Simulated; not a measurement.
Zr: the effect of functional

Crystal: Zr.

```
CELL_PARAMETERS angstrom
-1.79785 1.79785 1.79785
1.79785 -1.79785 1.79785
1.79785 1.79785 -1.79785
ATOMIC_POSITIONS crystal
Zr 0.00000 0.00000 0.00000
```

This isn't the form of Zr at room conditions, which is hcp.

The cell isn't the ideal one: volume scaled by 0.98.

Alike in all runs:

| Property | Result |
| --- | --- |
| Program | unnamed code |
| Task | single point |
| Potentials or basis | built-in PAW |
| k mesh | 10 × 10 × 10 |
| Occupations | fermi-dirac, width 0.05 eV |
| Spin | no spin polarisation |

**Question.** One run gave: pressure -8.5 GPa. Which functional did it use?
A. PBEsol
B. r2SCAN
C. LDA

**Answer.** C.

```csv
functional,cutoff,pressure (GPa)
LDA,420 eV (not typed: the program's choice for these potentials),-8.5
PBEsol,420 eV (not typed: the program's choice for these potentials),-5.6
r2SCAN,500 eV (not typed: the program's choice for these potentials),-1.1
```

Caveats: the PAW data sets come from PBE, with cores solved anew for the run's functional, which leaves a small shift of forces and pressure.

Wall-clock times: LDA single point, 0.44 s; PBEsol single point, 0.46 s; r2SCAN single point, 0.87 s. They ran on 2 threads of Arm Neoverse V2. Each time covers all that its run computed. The hosts were shared, and the program was a development build.
